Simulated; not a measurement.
**LuPO4, one structure, two calculations**

Cell: an entry of the Crystallography Open Database (COD) (listed for 773 K) whose atoms were relaxed with PBE, the cell held.

```
Lu P O
1.0
    -3.40450    3.40450    2.98840
     3.40450   -3.40450    2.98840
     3.40450    3.40450   -2.98840
Lu P O
2 2 8
Direct
  0.75000 0.25000 0.50000
  0.00000 0.00000 0.00000
  0.50000 0.50000 0.00000
  0.25000 0.75000 0.50000
  0.51447 0.33716 0.17731
  0.08716 0.40985 0.32269
  0.15985 0.33716 0.82269
  0.08716 0.76447 0.67731
  0.23553 0.91284 0.32269
  0.66284 0.48553 0.82269
  0.59015 0.91284 0.67731
  0.66284 0.84015 0.17731
```

Sites (sets of like atoms) are named by element and the number of their first atom in this list.

First run. Computed with an electronic-structure code: DFT, PBE, plane waves and PAW, scalar-relativistic, 420 eV cutoff, Γ-centred 5×5×5 k-points, Fermi–Dirac smearing 0.02 eV.

```csv
site,atom,V_zz (10²¹ V/m²),η
Lu,1,-3.33,0.00
P,3,-0.62,0.00
O,5,9.29,0.21
```

Second run. The same atoms and settings, except that the cutoff is 350 eV.

Question: Given the first result, estimate the second.

Answer: 

```tsv
site	atom	V_zz	η	change of V_zz
Lu	1	-3.55	0.00	-0.22
P	3	-0.63	0.00	-0.01
O	5	9.17	0.22	-0.12
```

The largest change of V_zz is on Lu, from -3.33 to -3.55. In per cent, |V_zz| changes by +7 on Lu, +2 on P, -1 on O (all sites that start above 0.5).

Without spin–orbit coupling the gradients at and beside Lu can be off by some per cent, at some sites by more.

Of two timed runs behind this (inputs of 12 atoms), the shorter needed 14 s of wall time and the longer 71 s, on one thread of Arm Neoverse V1. Launch command: `dft run input.yaml --threads 1 --pin off --max-ram 2560MiB --backend cpu --events-out ev --progress --plain --runs-dir out`. The hosts were shared with other jobs. The program was a development build.
